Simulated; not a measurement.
## BaAlGeH (P3m1): what a change of settings does

```
CELL_PARAMETERS angstrom
4.32883 0.00000 0.00000
-2.16441 3.74888 0.00000
0.00000 0.00000 5.09145
ATOMIC_POSITIONS crystal
Ba 0.00000 0.00000 0.99773
Al 0.66667 0.33333 0.53659
Ge 0.33333 0.66667 0.45185
H 0.66667 0.33333 0.87872
```

Computed, not measured; unless marked otherwise by PBEsol, PAW on the program's default frozen-core files (fitted under PBE), scalar-relativistic. k mesh 6×6×4, strains of ±0.005, fixed occupations, cutoff 420 eV. The cell was relaxed by PAW under this functional.

With these settings the run gives C11 = 129.4, C44 = 43.4 GPa and B_V = 53.8 GPa (relaxed ions).

Q: The run is repeated in the same cell with kpoints.mp_grid.grid from [6, 6, 4] to [4, 4, 3]. What moves, and by how much?

A: C11: +0.03 %; C44: -0.19 %; B_V: +0.41 %.

Known limits: frozen-core PAW files fitted under PBE, their cores solved anew for the functional of the run; constants at zero field, no piezoelectric stiffening.

Time and hardware: of two timed runs behind this (inputs of 4 atoms), the shorter needed 52 s of wall time and the longer 2 min, on 2 threads of Arm Neoverse V2. Among them: PBEsol elastic-constant run, 2 min. The hosts were shared with other jobs. The program was a development build.
